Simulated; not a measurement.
## Does BaPbO3 in Imma form from BaO and PbO2?

Plane-wave DFT with scalar-relativistic PAW potentials, cutoff 500 eV, Γ-centred meshes chosen by cell and gap, Gaussian smearing with energies taken to zero width. Every cell was relaxed (cell and atoms) in a run of its own, within the symmetry of its start. Functional: r2SCAN.

The ternary relaxed to Imma, 10 atoms in the computed cell, a = 6.047 Å, b = 8.534 Å, c = 6.119 Å; sites (symmetry × multiplicity) Ba mm2 × 4, Pb 2/m.. × 4, O .2. × 8 + mm2 × 4.

Total energies hold large constants for each element; a whole number of eV per atom of each element is taken off below, which cancels in a balanced reaction.

| compound | lowest structure computed | structures tried | V (Å³/atom) | gap on mesh (eV) | E (eV per formula unit, common shift removed) |
| --- | --- | --- | --- | --- | --- |
| BaPbO3 | Imma | 2 | 15.79 | 0.29 | -9.8393 |
| BaO | Fm-3m | 3 | 21.30 | 2.38 | -5.9620 |
| PbO2 | P4_2/mnm | 7 | 14.10 | 0.06 | -2.7138 |

Problem. Balance the reaction and work out its energy at 0 K.

Solution. The balance is BaO + PbO2 → BaPbO3. ΔE = -1.164 eV per formula unit, -233 meV/atom, and the volume changes by -7.0 %. The ternary lies below these binaries, so it can form from them; whether it is stable also hangs on other ternaries and on other oxidation states, which this balance leaves out. Against the elements it is bound by 1.92 eV/atom, 8 times the size of this reaction energy: most of the binding is already in the binaries, and stability is decided by the small rest. A lower form of a binary that wasn't tried would raise the value, and a lower form of the ternary would lower it.

Spin-orbit coupling is left out, which matters for the bands of heavy elements. For Tl, Pb and Bi spin-orbit coupling shifts energies too.

Cost: 5 timed runs behind this needed 7.8 s to 9.1 min of wall time each (median 24 s), on 1 to 2 threads of various Arm Neoverse processors (where recorded). Launch command of the longest: `dft run input.yaml --threads 1 --pin off --max-ram 2560MiB --backend cpu --events-out ev --progress --plain --runs-dir out`. Some hosts were shared, so the times are rough. The program was a development build.
